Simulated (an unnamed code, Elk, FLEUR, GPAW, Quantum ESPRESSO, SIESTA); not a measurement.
## CsH: programs and potentials compared

```xyz
2
Lattice="0.0000 3.1880 3.1880 3.1880 0.0000 3.1880 3.1880 3.1880 0.0000" Properties=species:S:1:pos:R:3 pbc="T T T"
Cs    0.0000    0.0000    0.0000
H     3.1880    3.1880    3.1880
```

Alike in all runs: task band structure; functional PBEsol; k mesh 7 × 7 × 7; occupations fermi-dirac, width 0.05 eV; no spin polarisation; no spin-orbit coupling. Pressure is positive in compression and, in plane waves, holds the error of the finite cutoff. Gaps are the smaller of the mesh's and the band path's.

```csv
program and potentials,plane-wave cutoff (eV),notes,band gap (eV),pressure (GPa)
"Elk, all-electron APW+lo",-,-,2.15,-
"Quantum ESPRESSO, GBRV 1.5 PBEsol",612,-,2.15,-0.55
"unnamed code, all-electron LAPW, scalar-relativistic",-,-,2.15,-0.52
"FLEUR, all-electron, FLAPW",-,-,2.15,-
"SIESTA, files PseudoDojo sr-pbesol-0.4.1-standard, DZP (energy shift 0.003 Ry; two zetas on semicore shells; d shell added on Cs)",-,atomic basis,2.12,-0.26
"GPAW, PAW data sets generated for this functional",600,-,?,?
```

Q: Estimate from the other rows what the run with GPAW, PAW data sets generated for this functional gave.

A: Band gap 2.14 eV; pressure -0.51 GPa. The other rows, which needn't bracket it: band gap 2.12 to 2.15; pressure -0.55 to -0.26.

Time and hardware: 6 timed runs behind this (inputs of 2 atoms), on 1 to 2 threads or MPI ranks of various AMD EPYC and Arm Neoverse processors. Among them: PBEsol band structure in the unnamed code, 3.5 s on one thread. Time covers all that its run computed. The hosts were shared with other jobs. The unnamed code was a development build. The version of Quantum ESPRESSO was 7.5.
